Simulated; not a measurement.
**RuN: one candidate of a structure search**

Aim: relax a trial structure of RuN and see where it ends.

Computed with an electronic-structure code (DFT PBE, scalar-relativistic, plane waves, PAW, unless a step's input says otherwise).

## 1. The starting structure

It takes space group F-43m (No. 216, cubic). Conventional cell: a = 4.564 Å, b = 4.564 Å, c = 4.564 Å, α = 90.00°, β = 90.00°, γ = 90.00°. Around Ru (site symmetry -43m) lie 4 N at 1.98 Å. Around N (site symmetry -43m) lie 4 Ru at 1.98 Å.

Structure file:

```xyz
2
Lattice="0.0000 2.2821 2.2821 2.2821 0.0000 2.2821 2.2821 2.2821 0.0000" Properties=species:S:1:pos:R:3 pbc="T T T"
Ru    0.0000    0.0000    0.0000
N     1.1411    1.1411    1.1411
```

The start is a polymorph listed in a database, not an invented cell.

## 2. The guess as it stands, on a coarse mesh

input.yaml reads:

```yaml
crystal:
  lattice:
    - [0.0, 2.28213692, 2.28213692]
    - [2.28213692, 0.0, 2.28213692]
    - [2.28213692, 2.28213692, 0.0]
  atoms:
    - { symbol: Ru, position: [0.0, 0.0, 0.0], spin: 1.0 }
    - { symbol: "N", position: [0.25, 0.25, 0.25] }
basis:
  ecutwfc: 420
kpoints:
  mp_grid: { grid: [6, 6, 6] }
hamiltonian:
  xc: pbe
scf:
  occupations: { method: gaussian, width: 0.1 }
  lower_state_search: "off"
output:
  forces: true
  stress: true
  eigenvalues: true
  populations: true
magnetization:
  spin_polarized: true
```

The run is started by

```
> dft run input.yaml --threads 1 --pin off --max-ram 2560MiB --backend cpu --events-out ev --progress --plain --runs-dir out
```

Standard output (excerpt; [...] marks lines left out):

```text
Warning: RAYON_NUM_THREADS=1 ignored (pool sized by the plan → 1); use --threads N
[...]
Pseudopotentials: kind: paw
Pseudopotential: Ru, paw, valence charge 16, recommended cutoff 420 eV (normal), Ru.paw
Pseudopotential: N, paw, valence charge 5, recommended cutoff 420 eV (normal), N.paw
Functional definition: PBE
[...]
Crystal: 2 atoms, lattice volume = 23.771 Å³
Basis set: ecut = 420 eV, 459 PW (Γ), exchange–correlation on 48×48×48 points (8 copies of the dense FFT grid, shifted against one another)
Bands: 15, of which v1, the nominal top of the filled ones, is band 11 counted from 1 (10 counted from 0)
Symmetry: 24 space group operations
Space group: F-43m (ITA 216), of the structure as read, at distance tolerance 2.9e-5 Å
Magnetic group: BNS 216.74 (UNI 1576), of the structure as read, at distance tolerance 2.9e-5 Å
k-points: 16 of 216 (time reversal used)
[...]
Starting moments: Σ|m| = 1 μB on 1 of 2 sites
[...]
SCF iter   1: F=—  HF=-6262.852237 eV  |F-HF|=—  |Δ(HF+E_count)|=         —  Δρ=9.00e-2 (↑9.00e-2 ↓5.46e-2)  dr2=4.21e0  dr2_m=2.54e-1  M=0.398 μB ∫|m|=0.403 μB  β_m=0.30  ethr=3.10e-3  ⟨swp⟩=5.0  Hψ=2305  notcnv=0
[...]
spin-set hold released at iteration 7 (site moments contracting): the magnetisation degrees of freedom join the quasi-Newton model from the next iteration; the mixer history was flushed
[...]
SCF iter  15: F=-6262.187305 eV  HF=-6262.187305 eV  |F-HF|=2.18e-11  |Δ(HF+E_count)|=  5.29e-10  Δρ=2.18e-7 (↑2.16e-7 ↓2.18e-7)  dr2=2.25e-13  dr2_m=1.01e-11  M=-0.000 μB ∫|m|=0.000 μB  ethr=1.00e-12  ⟨swp⟩=1.0  Hψ=1281  notcnv=0
WARN: the starting moments were not kept: the SCF closed with an absolute magnetisation of 3.3e-6 μB, where they sum to 1 μB in size (1 site). That is at most 0.1 of that sum. Measured as dr2_m measures the in/out step, that magnetisation stands 2.4e-12 eV from none, at or under the [...]
SCF converged after 15 iterations
Magnetization: -0.0000 μB (10.5000 up, 10.5000 down)
Absolute magnetization: 0.0000 μB (∫|ρ↑−ρ↓|, with the PAW one-centre terms)
Spin contamination: 0.0000 ħ² per cell (⟨S²⟩ above its minimum at these occupations)
Per-site moments (μB) at R_I (Å): [(-1.1343609059737491e-6, 0.8152602758991798), (-4.5438628566241143e-7, 0.8152602758991798)]
Free energy (F): -6262.187305 eV
[...]
E sigma→0 (E₀):  -6262.184937 eV
Entropy (-TS):   -0.004735 eV (-2.368 meV/atom)
Fermi energy:    16.153172 eV
[...]
--- Forces (eV/Å), atoms counted from 1 ---
  atom   1  Ru     0.00000000     0.00000000     0.00000000
  atom   2  N      0.00000000     0.00000000    -0.00000000
[...]
--- Stress (GPa, compression-positive) ---
       -3.312050       0.000000       0.000000
        0.000000      -3.312050      -0.000000
        0.000000      -0.000000      -3.312050
  P = ⅓ Tr σ = -3.3120 GPa (-33.120 kbar)
--- Band table (eV; the first three rows and the last of 32) ---
  k-point 0 ↑: bands = ["-56.9950", "-26.9546", "-26.9546", "-26.9546", "-0.5257", "9.2626", "9.2626", "9.2626", "14.5628", "14.5628", "17.4620", "20.5258", "20.5258", "20.5258", "30.8892"]
[...]
--- Löwdin populations: 2 sites ---
  site symbol       q [e]    m [muB]
     0     Ru     15.3643    -0.0000
     1      N      5.5327    -0.0000
  spilling = 0.004903 (of n_electrons = 21.000000)
```

It took 1.3 s on 1 thread of Intel Xeon 6975P-C (Granite Rapids), shared host; peak memory 0.29 GiB.

By site:

```tsv
atom	Löwdin electrons
Ru1	15.36
N2	5.53
```

From the probe: pressure -3.3 GPa, largest force 0.00 eV/Å, gap on this mesh none (metal). The coarse relaxation is skipped.

## 3. Full relaxation

input.yaml reads:

```yaml
crystal:
  lattice:
    - [0.0, 2.28213692, 2.28213692]
    - [2.28213692, 0.0, 2.28213692]
    - [2.28213692, 2.28213692, 0.0]
  atoms:
    - { symbol: Ru, position: [0.0, 0.0, 0.0] }
    - { symbol: "N", position: [0.25, 0.25, 0.25] }
basis:
  ecutwfc: 420
kpoints:
  mp_grid: { grid: [20, 20, 20] }
hamiltonian:
  xc: pbe
scf:
  occupations: { method: gaussian, width: 0.1 }
output:
  forces: true
  stress: true
  eigenvalues: true
  write_density: true
  write_potential: true
  elf: true
  volumetric_format: npy
relax:
  adjacent_minimum: "off"
  f_tol: 0.01
  max_steps: 80
  cell: { stress_tol: 0.05 }
```

The run is started by

```
> dft run input.yaml --threads 1 --pin off --max-ram 2560MiB --backend cpu --events-out ev --progress --plain --runs-dir out
```

Standard output:

```text
Warning: RAYON_NUM_THREADS=1 ignored (pool sized by the plan → 1); use --threads N
Engine: dft, x86_64-unknown-linux-gnu
[... 4 set-up lines as earlier in the session ...]
  parameter kappa = 0.804
  parameter beta = 0.06672455060314922
  exchange = pbe_x(kappa = kappa, mu = beta*pi^2/3)
  correlation = pbe_c(beta = beta)
Crystal: 2 atoms, lattice volume = 23.771 Å³
Basis set: ecut = 420 eV, 459 PW (Γ), exchange–correlation on 48×48×48 points (8 copies of the dense FFT grid, shifted against one another)
Bands: 15, of which v1, the nominal top of the filled ones, is band 11 counted from 1 (10 counted from 0)
[... 2 set-up lines as earlier in the session ...]
k-points: 256 of 8000 (time reversal used)
Non-local potential: Ru, projectors of the file, l = 0: 3, l = 1: 2, l = 2: 2, l = 3: 1
Non-local potential: N, projectors of the file, l = 0: 2, l = 1: 2, l = 2: 1
PAW form: soft (Blöchl's): semilocal exchange-correlation on the pseudo side does not see the compensation charge
PAW one-centre angular grid: Ru, 590 points (default); XC on 64 Gauss nodes
PAW one-centre angular grid: N, 110 points (default); XC on 64 Gauss nodes
Initial density: superposition of atomic densities (neutral atoms: chi_scale 0, normalization atom), corrected by the library's trained network
Initial wavefunctions: pseudopotential atomic-orbital guess
Functional: x = pbe(κ = 0.804, μ = 0.2195149727645171), c = pbe(β = 0.06672455060314922)
SCF iter   1: F=—  HF=-6262.169312 eV  |F-HF|=—  |Δ(HF+E_count)|=         —  Δρ=7.90e-3  dr2=1.25e-2  ethr=1.77e-3  ⟨swp⟩=5.0  Hψ=21120  notcnv=0
preconditioner: auto → none  [metal: Δε(μ)=0.011 eV  Ē_g=11.026 eV  σ=0.100 eV  W_gap=0.06  n_scr=8 (ndim 8)  ℏωp=27.5 eV  f_vac=0.008  D(μ)=1.24/eV (n_scr^D=14)  sad-step TF]
SCF iter   2: F=—  HF=-6262.169149 eV  |F-HF|=—  |Δ(HF+E_count)|=   1.62e-4  Δρ=5.14e-3  dr2=5.91e-3  ethr=5.96e-5  ⟨swp⟩=1.9  Hψ=6195  notcnv=0  defer=1
SCF iter   3: F=—  HF=-6262.169031 eV  |F-HF|=—  |Δ(HF+E_count)|=   1.18e-4  Δρ=7.01e-4  dr2=5.86e-5  ethr=2.82e-5  ⟨swp⟩=2.0  Hψ=5827  notcnv=0  defer=1
SCF iter   4: F=—  HF=-6262.169044 eV  |F-HF|=—  |Δ(HF+E_count)|=   1.31e-5  Δρ=2.13e-4  dr2=9.00e-6  ethr=2.79e-7  ⟨swp⟩=2.1  Hψ=6421  notcnv=0  defer=1
iter 5 did not close the SCF: its close was put off for the readings that it lacked (scf_convergence_deferred on its scf_iter line)
SCF iter   5: F=-6262.169044 eV  HF=-6262.169044 eV  |F-HF|=9.19e-8  |Δ(HF+E_count)|=   2.38e-8  Δρ=2.70e-5  dr2=6.04e-8  ethr=4.29e-8  ⟨swp⟩=3.0  Hψ=6423  notcnv=0  defer=1
SCF iter   6: F=-6262.169044 eV  HF=-6262.169044 eV  |F-HF|=1.16e-9  |Δ(HF+E_count)|=   1.04e-7  Δρ=4.04e-6  dr2=1.26e-9  ethr=2.88e-10  ⟨swp⟩=6.5  Hψ=22374  notcnv=0
SCF 1 converged in 6 iterations: F = -6262.169044 eV  dr2 = 1.26e-9
relax step   1: F+E_penalty+E_count = -6262.16904450 eV  Δ(F+E_penalty+E_count) = +0.000e0 eV  max|allowed force component| = 4.626e-17 eV/Å  Δτ_max = 0.0000 Å  P = -2.898 GPa  Ω = 23.771 Å³  (6 SCF iters, dr2 threshold 1.00e-7 eV, accepted)
Crystal: 2 atoms, lattice volume = 23.530 Å³
Initial density: handed on by an earlier stage of this run
Initial wavefunctions: those handed on with the density
iter 1 solved again at ethr=7.58e-6 eV; its pass at ethr=3.10e-3 eV (dr2=1.59e-3 eV) is discarded
SCF iter   1: F=—  HF=-6262.172394 eV  |F-HF|=—  |Δ(HF+E_count)|=         —  Δρ=2.47e-3  dr2=1.56e-3  ethr=7.58e-6  ⟨swp⟩=2.0  Hψ=20532  notcnv=0
preconditioner: auto → none  [metal: Δε(μ)=0.005 eV  Ē_g=11.095 eV  σ=0.100 eV  W_gap=0.03  n_scr=8 (ndim 8)  ℏωp=27.6 eV  f_vac=0.000  D(μ)=1.27/eV (n_scr^D=14)]
SCF iter   2: F=—  HF=-6262.172149 eV  |F-HF|=—  |Δ(HF+E_count)|=   2.45e-4  Δρ=1.01e-3  dr2=2.83e-4  ethr=7.44e-6  ⟨swp⟩=1.0  Hψ=3840  notcnv=0
SCF iter   3: F=—  HF=-6262.172100 eV  |F-HF|=—  |Δ(HF+E_count)|=   4.84e-5  Δρ=1.06e-4  dr2=1.09e-6  ethr=1.35e-6  ⟨swp⟩=1.6  Hψ=4496  notcnv=0
SCF iter   4: F=—  HF=-6262.172109 eV  |F-HF|=—  |Δ(HF+E_count)|=   8.39e-6  Δρ=2.74e-5  dr2=1.19e-7  ethr=5.19e-9  ⟨swp⟩=2.0  Hψ=6305  notcnv=0
iter 5 did not close the SCF: its close was put off for the readings that it lacked (scf_convergence_deferred on its scf_iter line)
SCF iter   5: F=-6262.172109 eV  HF=-6262.172109 eV  |F-HF|=6.63e-10  |Δ(HF+E_count)|=   1.01e-8  Δρ=2.81e-6  dr2=5.36e-10  ethr=5.68e-10  ⟨swp⟩=2.6  Hψ=6403  notcnv=0
SCF iter   6: F=-6262.172109 eV  HF=-6262.172109 eV  |F-HF|=1.18e-11  |Δ(HF+E_count)|=  7.01e-10  Δρ=3.67e-7  dr2=1.56e-11  ethr=2.55e-12  ⟨swp⟩=4.0  Hψ=18476  notcnv=0
SCF 2 converged in 6 iterations: F = -6262.172109 eV  dr2 = 1.56e-11
relax step   2: F+E_penalty+E_count = -6262.17210881 eV  Δ(F+E_penalty+E_count) = -3.064e-3 eV  max|allowed force component| = 4.799e-17 eV/Å  Δτ_max = 0.0000 Å  P = -0.258 GPa  Ω = 23.530 Å³  energy of the carried Pulay correction = +6.656e-4 eV  (6 SCF iters, dr2 threshold 2.00e-7 eV, accepted)
Crystal: 2 atoms, lattice volume = 23.506 Å³
iter 1 solved again at ethr=7.23e-8 eV; its pass at ethr=3.10e-3 eV (dr2=1.52e-5 eV) is discarded
SCF iter   1: F=—  HF=-6262.172186 eV  |F-HF|=—  |Δ(HF+E_count)|=         —  Δρ=2.42e-4  dr2=1.51e-5  ethr=7.23e-8  ⟨swp⟩=2.1  Hψ=19592  notcnv=0
preconditioner: auto → none  [metal: Δε(μ)=0.004 eV  Ē_g=11.101 eV  σ=0.100 eV  W_gap=0.03  n_scr=8 (ndim 8)  ℏωp=27.6 eV  f_vac=0.001  D(μ)=1.26/eV (n_scr^D=14)]
SCF iter   2: F=—  HF=-6262.172193 eV  |F-HF|=—  |Δ(HF+E_count)|=   6.26e-6  Δρ=9.84e-5  dr2=2.70e-6  ethr=7.18e-8  ⟨swp⟩=1.0  Hψ=3840  notcnv=0
iter 3 did not close the SCF: its close was put off for the readings that it lacked (scf_convergence_deferred on its scf_iter line)
SCF iter   3: F=-6262.172192 eV  HF=-6262.172192 eV  |F-HF|=1.55e-9  |Δ(HF+E_count)|=   4.64e-7  Δρ=1.05e-5  dr2=1.12e-8  ethr=1.29e-8  ⟨swp⟩=1.6  Hψ=4457  notcnv=0
iter 4 did not close the SCF: its close was put off for the readings that it lacked (scf_convergence_deferred on its scf_iter line)
SCF iter   4: F=-6262.172192 eV  HF=-6262.172192 eV  |F-HF|=4.39e-10  |Δ(HF+E_count)|=   2.67e-9  Δρ=2.70e-6  dr2=1.18e-9  ethr=5.32e-11  ⟨swp⟩=2.3  Hψ=6307  notcnv=0
iter 5 did not close the SCF: its close was put off for the readings that it lacked (scf_convergence_deferred on its scf_iter line)
SCF iter   5: F=-6262.172192 eV  HF=-6262.172192 eV  |F-HF|=6.37e-12  |Δ(HF+E_count)|=  9.19e-11  Δρ=2.66e-7  dr2=4.03e-12  ethr=5.60e-12  ⟨swp⟩=2.4  Hψ=6415  notcnv=0
SCF iter   6: F=-6262.172192 eV  HF=-6262.172192 eV  |F-HF|=1.82e-12  |Δ(HF+E_count)|=  8.19e-12  Δρ=3.72e-8  dr2=1.41e-13  ethr=1.00e-12  ⟨swp⟩=4.0  Hψ=15235  notcnv=0
SCF 3 converged in 6 iterations: F = -6262.172192 eV  dr2 = 1.41e-13
relax step   3: F+E_penalty+E_count = -6262.17219209 eV  Δ(F+E_penalty+E_count) = -8.327e-5 eV  max|allowed force component| = 3.932e-17 eV/Å  Δτ_max = 0.0000 Å  P = +0.005 GPa  Ω = 23.506 Å³  energy of the carried Pulay correction = +7.304e-4 eV  (6 SCF iters, dr2 threshold 1.67e-7 eV, accepted)
Initial wavefunctions: pseudopotential atomic-orbital guess (no wavefunctions were taken with the density)
iter 1 solved again at ethr=3.39e-8 eV; its pass at ethr=3.10e-3 eV (dr2=7.11e-6 eV) is discarded
SCF iter   1: F=—  HF=-6262.171471 eV  |F-HF|=—  |Δ(HF+E_count)|=         —  Δρ=6.39e-5  dr2=1.71e-7  ethr=3.39e-8  ⟨swp⟩=3.0  Hψ=30404  notcnv=0
preconditioner: auto → none  [metal: Δε(μ)=0.004 eV  Ē_g=11.101 eV  σ=0.100 eV  W_gap=0.02  n_scr=8 (ndim 8)  ℏωp=27.6 eV  f_vac=0.001  D(μ)=1.26/eV (n_scr^D=14)]
SCF iter   2: F=—  HF=-6262.171479 eV  |F-HF|=—  |Δ(HF+E_count)|=   8.63e-6  Δρ=2.98e-5  dr2=2.58e-8  ethr=8.16e-10  ⟨swp⟩=2.1  Hψ=5201  notcnv=0
SCF iter   3: F=—  HF=-6262.171479 eV  |F-HF|=—  |Δ(HF+E_count)|=   6.96e-8  Δρ=3.52e-6  dr2=4.08e-10  ethr=1.23e-10  ⟨swp⟩=2.0  Hψ=5394  notcnv=0
iter 4 did not close the SCF: its close was put off for the readings that it lacked (scf_convergence_deferred on its scf_iter line)
SCF iter   4: F=-6262.171479 eV  HF=-6262.171479 eV  |F-HF|=1.09e-11  |Δ(HF+E_count)|=   1.28e-9  Δρ=3.44e-7  dr2=1.79e-11  ethr=1.94e-12  ⟨swp⟩=2.0  Hψ=6309  notcnv=0
iter 5 did not close the SCF: its close was put off for the readings that it lacked (scf_convergence_deferred on its scf_iter line)
SCF iter   5: F=-6262.171479 eV  HF=-6262.171479 eV  |F-HF|=9.09e-13  |Δ(HF+E_count)|=  2.73e-12  Δρ=1.03e-7  dr2=5.73e-13  ethr=1.00e-12  ⟨swp⟩=1.0  Hψ=3840  notcnv=0
iter 6 did not close the SCF: its close was put off for the readings that it lacked (scf_convergence_deferred on its scf_iter line)
SCF iter   6: F=-6262.171479 eV  HF=-6262.171479 eV  |F-HF|=0.00e0  |Δ(HF+E_count)|=  9.09e-13  Δρ=7.64e-9  dr2=6.48e-15  ethr=1.00e-12  ⟨swp⟩=1.0  Hψ=3840  notcnv=0
iter 7 did not close the SCF: its close was put off for the readings that it lacked (scf_convergence_deferred on its scf_iter line)
SCF iter   7: F=-6262.171479 eV  HF=-6262.171479 eV  |F-HF|=9.09e-13  |Δ(HF+E_count)|=  9.09e-13  Δρ=2.75e-9  dr2=6.04e-16  ethr=1.00e-12  ⟨swp⟩=1.0  Hψ=3840  notcnv=0
SCF iter   8: F=-6262.171479 eV  HF=-6262.171479 eV  |F-HF|=9.09e-13  |Δ(HF+E_count)|=    0.00e0  Δρ=5.67e-10  dr2=5.11e-17  ethr=1.00e-12  ⟨swp⟩=2.0  Hψ=11371  notcnv=0
SCF 4 converged in 8 iterations: F = -6262.171479 eV  dr2 = 5.11e-17
relax step   4: F+E_penalty+E_count = -6262.17147940 eV  Δ(F+E_penalty+E_count) = +7.127e-4 eV  max|allowed force component| = 6.708e-17 eV/Å  Δτ_max = 0.0000 Å  P = -0.034 GPa  Ω = 23.506 Å³  stress off target by 3.44e-2 GPa  SCF on the basis re-selected at this cell (its energy is not comparable with the rows above)  (8 SCF iters)
basis re-selected at this cell: Δ(F+E_penalty+E_count) = +7.127e-4 eV, ΔP = -0.039 GPa vs the last step (what re-selecting the basis moved, of the pressure what is left beyond the Pulay correction that the steps carried, after the strain that the cell walked since its last selection, with what the two solves' SCF thresholds leave and, on support functions, any second-order correction that the steps lacked; it is no measure of the basis error at this ecutwfc). This SCF's stress stands 3.44e-2 GPa from its target on what of the cell is left free (relax.cell.stress_tol is 5.00e-2 GPa) and its largest allowed force component is 6.71e-17 eV/Å (relax.f_tol is 1.00e-2 eV/Å): within both
SCF converged after 8 iterations
Free energy (F): -6262.171479 eV
Harris-Foulkes:  -6262.171479 eV  (|F-HF|=9.09e-13)
Internal energy: -6262.165195 eV  (E = F + TS)
E sigma→0 (E₀):  -6262.168337 eV
Entropy (-TS):   -0.006285 eV (-3.142 meV/atom)
Fermi energy:    16.418133 eV
--- Per-component energies (eV) ---
  E_band       = -137.452970
  E_kinetic    = 643.341805
  E_local      = -1815.132840  (includes V_loc(G=0)·N_el)
  E_nonlocal   = 391.089599
  E_hartree    = 599.003733
  E_xc         = -249.026709
  E_vxc        = -313.474137  (∫ρ·V_xc dr)
  E_paw        = -3588.400050  (= ΣΔE_a)
  E_vpaw       = -241.284763  (= ΣTr[D̂ρ^β])
  E_aug_tail   = -0.000101  (compensation charges beyond the density's cutoff)
  E_ewald      = -2243.040633
  E_smearing   = -0.006285  (= −TS)
  E_closure    = 0.000000  (closes the sum)
  Σ components = -6262.171479   (vs F -6262.171479, Δ=0.00e0)
--- Forces (eV/Å), atoms counted from 1 ---
  atom   1  Ru     0.00000000     0.00000000    -0.00000000
  atom   2  N      0.00000000     0.00000000    -0.00000000
  max |Σ_I F_I| component: 1.43e-16 eV/Å
--- Stress (GPa, compression-positive) ---
       -0.034411       0.000000       0.000000
        0.000000      -0.034411       0.000000
        0.000000      -0.000000      -0.034411
  P = ⅓ Tr σ = -0.0344 GPa (-0.344 kbar)
--- Band table (eV; the first three rows and the last of 256) ---
  k-point 0: bands = ["-56.7556", "-26.7163", "-26.7163", "-26.7163", "-0.3642", "9.4201", "9.4201", "9.4201", "14.7935", "14.7935", "17.7144", "20.8310", "20.8310", "20.8310", "31.2112"]
  k-point 1: bands = ["-56.7551", "-26.7217", "-26.7171", "-26.7171", "-0.3384", "9.3967", "9.4408", "9.4408", "14.7779", "14.7779", "17.8253", "20.7508", "20.8237", "20.8237", "30.7869"]
  k-point 2: bands = ["-56.7538", "-26.7375", "-26.7194", "-26.7194", "-0.2641", "9.3391", "9.5001", "9.5001", "14.7384", "14.7384", "18.1297", "20.5322", "20.7930", "20.7930", "29.8225"]
  k-point 255: bands = ["-56.7298", "-26.8855", "-26.8426", "-26.7976", "0.8768", "9.4994", "10.8767", "11.6479", "13.6903", "14.6423", "16.1113", "17.3323", "18.9193", "26.4624", "27.8639"]
--- Relaxed structure (3 steps of the walk, 3 accepted, 1 SCFs on fresh bases) ---
  F+E_penalty+E_count = -6262.17147940 eV   max|allowed force component| = 6.708e-17 eV/Å   (the final SCF, on the basis selected at the relaxed cell)
  cell:  # Å, volume = 23.5065 Å³
    - [-1.2993198683883754e-33, 2.273626237028817, 2.273626237028817]
    - [2.273626237028817, -1.8088570716779344e-33, 2.273626237028817]
    - [2.273626237028817, 2.273626237028817, -1.7324264911845005e-33]
  atoms:
    - { symbol: Ru, position: [1.371362135287333e-34, -8.087520285027861e-35, -3.270171245685179e-34] }
    - { symbol: N, position: [0.25, 0.25, 0.25] }
```

It took 32 s on 1 thread of Intel Xeon 6975P-C (Granite Rapids), shared host; peak memory 0.43 GiB.

Relaxation path:

| step | energy from step 1 (eV/cell) | largest force component (eV/Å) | pressure (GPa) | volume (Å³) |
| --- | --- | --- | --- | --- |
| 1 | 0.0000 | 0.0000 | -2.90 | 23.77 |
| 2 | -0.0031 | 0.0000 | -0.26 | 23.53 |
| 3 | -0.0031 | 0.0000 | 0.01 | 23.51 |
| 4 | -0.0024 | 0.0000 | -0.03 | 23.51 |

Step 1 is the start. Step 4 repeats the geometry before it on a plane-wave basis chosen anew for that cell, so its energy need not be comparable with the rows above.

Lengths and angles in the start's conventional setting:

|  | before | after | change |
| --- | --- | --- | --- |
| a (Å) | 4.564 | 4.547 | -0.4 % |
| b (Å) | 4.564 | 4.547 | -0.4 % |
| c (Å) | 4.564 | 4.547 | -0.4 % |
| volume (Å³/atom) | 11.89 | 11.75 | -1.1 % |
| shortest distance (Å) | 1.976 | 1.969 | -0.4 % |
| space group (0.01 Å) | F-43m | F-43m | same |

Forces and stress were held to the start's 24 operations: a distortion of lower symmetry was not tested.

Axes a, b and c in the maps are those of this run's conventional cell (a, b, c = 4.547, 4.547, 4.547 Å).

Density in a lattice plane of the grid's cell (edges 4.55 and 4.55 Å, at 0.000 of the third edge), which holds Ru.

Values in e/Å³, 12 rows by 12 columns:
```
 8.70  5.69  1.48  0.34  0.14  0.07  0.06  0.07  0.14  0.34  1.49  5.70
 2.64  1.48  0.52  0.28  0.19  0.14  0.13  0.14  0.19  0.28  0.51  1.49
 0.41  0.34  0.28  0.28  0.28  0.34  0.41  0.34  0.28  0.29  0.28  0.34
 0.13  0.14  0.19  0.28  0.52  1.48  2.64  1.49  0.51  0.28  0.19  0.14
 0.06  0.07  0.14  0.34  1.48  5.69  8.70  5.70  1.49  0.34  0.14  0.07
 0.04  0.06  0.13  0.41  2.64  8.70 10.10  8.70  2.64  0.41  0.13  0.06
 0.06  0.07  0.14  0.34  1.49  5.70  8.70  5.69  1.48  0.34  0.14  0.07
 0.13  0.14  0.19  0.28  0.51  1.49  2.64  1.48  0.52  0.28  0.19  0.14
 0.41  0.34  0.28  0.29  0.28  0.34  0.41  0.34  0.28  0.28  0.28  0.34
 2.64  1.49  0.51  0.28  0.19  0.14  0.13  0.14  0.19  0.28  0.52  1.48
 8.70  5.70  1.49  0.34  0.14  0.07  0.06  0.07  0.14  0.34  1.48  5.69
10.10  8.70  2.64  0.41  0.13  0.06  0.04  0.06  0.13  0.41  2.64  8.70
```
Columns run along the first of these edges and rows up along the second, over one cell in 12 and 12 even steps from the bottom left corner. Atoms in the plane (fractional): Ru at (0.00, 0.00), Ru at (0.50, 0.50).

ELF in the same plane.

Values, 12 rows by 12 columns:
```
0.64 0.65 0.45 0.21 0.12 0.05 0.03 0.05 0.12 0.21 0.45 0.66
0.69 0.45 0.18 0.23 0.20 0.12 0.12 0.12 0.20 0.23 0.18 0.45
0.30 0.21 0.23 0.31 0.23 0.21 0.30 0.21 0.23 0.31 0.23 0.21
0.12 0.12 0.20 0.23 0.18 0.45 0.69 0.45 0.18 0.23 0.20 0.12
0.03 0.05 0.12 0.21 0.45 0.65 0.64 0.66 0.45 0.21 0.12 0.05
0.02 0.03 0.12 0.30 0.69 0.64 0.14 0.64 0.69 0.30 0.12 0.03
0.03 0.05 0.12 0.21 0.45 0.66 0.64 0.65 0.45 0.21 0.12 0.05
0.12 0.12 0.20 0.23 0.18 0.45 0.69 0.45 0.18 0.23 0.20 0.12
0.30 0.21 0.23 0.31 0.23 0.21 0.30 0.21 0.23 0.31 0.23 0.21
0.69 0.45 0.18 0.23 0.20 0.12 0.12 0.12 0.20 0.23 0.18 0.45
0.64 0.66 0.45 0.21 0.12 0.05 0.03 0.05 0.12 0.21 0.45 0.65
0.14 0.64 0.69 0.30 0.12 0.03 0.02 0.03 0.12 0.30 0.69 0.64
```
Columns run along the first of these edges and rows up along the second, over one cell in 12 and 12 even steps from the bottom left corner. Atoms in the plane (fractional): Ru at (0.00, 0.00), Ru at (0.50, 0.50).

Both are smooth fields of the valence electrons: close to the nuclei they are not physical.

Outside the cores ELF peaks at 0.82 in the shell around N, 0.6 Å from N.

## 4. Outcome

| quantity | value |
| --- | --- |
| symmetry at the end (tolerance 0.05 Å) | space group F-43m (No. 216) |
| conventional cell | a = 4.547 Å, b = 4.547 Å, c = 4.547 Å, α = 90.00°, β = 90.00°, γ = 90.00° |
| volume | 11.75 Å³/atom |
| energy over the elements (uncorrected; H, N, O, F and Cl as molecules) | +0.27 eV/atom |
| gap on the mesh | none (metal) |

In words: The space group F-43m (No. 216) is kept, and the volume per atom shrinks by 1.1 % from the first guess. The formation energy is positive, so the separate elements lie lower. No finished test with a distortion of lower symmetry is shown, so the end may be a saddle point. A spin-polarised run here lost its starting moments, which speaks against magnetism, though one start doesn't rule it out. Other magnetic orders were not searched.
